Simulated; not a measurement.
Cell and atoms are relaxed with the symmetry kept. Start:

```cif
data_structure
_symmetry_space_group_name_H-M 'Fd-3m:1'
_symmetry_Int_Tables_number 227
_cell_length_a 7.6784
_cell_length_b 7.6784
_cell_length_c 7.6784
_cell_angle_alpha 90.000
_cell_angle_beta 90.000
_cell_angle_gamma 90.000
_cell_volume 452.69
loop_
_atom_site_label
_atom_site_type_symbol
_atom_site_symmetry_multiplicity
_atom_site_Wyckoff_symbol
_atom_site_fract_x
_atom_site_fract_y
_atom_site_fract_z
_atom_site_occupancy
Na1 Na 8 a 0.50000 0.00000 0.50000 1
Tl1 Tl 8 b 0.00000 0.00000 0.50000 1
```

The calculation used DFT PBE, scalar-relativistic, plane waves, PAW.

Plane waves to 420 eV, a k mesh through Γ of 10×10×10 on the computed 4-atom cell and Gaussian smearing (0.10 eV); no spin polarisation.

Question: What does it relax to?

Answer: The volume doesn't move by more than 0.01 Å³/atom to 28.29 Å³/atom, and the energy changes by under 0.1 meV/atom. Final structure:
```
Na Tl
1.0
     0.00000    3.83918    3.83918
     3.83918    0.00000    3.83918
     3.83918    3.83918    0.00000
Na Tl
2 2
Direct
  0.50000 0.50000 0.50000
  0.75000 0.75000 0.75000
  0.00000 0.00000 0.00000
  0.25000 0.25000 0.25000
```

Spin–orbit coupling is left out, which can shift energies with elements as heavy as these.

Cost: 1 run of about 0.55 core-minutes, on Intel Xeon Processor @ 2.50GHz (Skylake/Cascade Lake) (shared hosts).